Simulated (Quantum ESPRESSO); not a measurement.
## BN in Quantum ESPRESSO: the effect of exact exchange

BN:

```
N B
1.0
     2.49824    0.00000    0.00000
    -1.24912    2.16354    0.00000
     0.00000    0.00000    6.63570
N B
2 2
Direct
  0.66667 0.33333 0.25000
  0.33333 0.66667 0.75000
  0.66667 0.33333 0.75000
  0.33333 0.66667 0.25000
```

Alike in all runs:

| Item | Value |
| --- | --- |
| Program | Quantum ESPRESSO 7.5 |
| Task | single point |
| Functional | PBE0 |
| Potentials or basis | SG15 PBE 1.2 |
| Cutoff | 1197 eV |
| Density cutoff | 4789 eV |
| k mesh | 4 × 4 × 1 |
| Occupations | fixed |
| Spin | no spin polarisation |

```csv
exact exchange,gap on the mesh (eV)
0.05,5.15
0.1,5.57
0.15,?
0.25,6.86
0.35,7.73
0.5,9.05
```

Problem. What does the run with exact exchange 0.15 give?

Solution. gap on the mesh 6.00 eV.

Worked out: A straight line through the other rows of the gap on the mesh, of slope 8.67 eV per unit of exact exchange, gives 6.01 eV, against the run's 6.00.

Caveats: all runs use coarse meshes; the mesh is coarse for exact exchange, which widens gaps; an odd mesh through Γ misses points on the zone boundary, where band edges often lie.

Timing: 6 timed runs behind this (PBE0 single point; inputs of 4 atoms) took 18 to 38 s of wall time each (median 23 s), on 2 MPI ranks of Intel Xeon Platinum 8259CL (Skylake/Cascade Lake). The hosts were shared, so the times are rough.
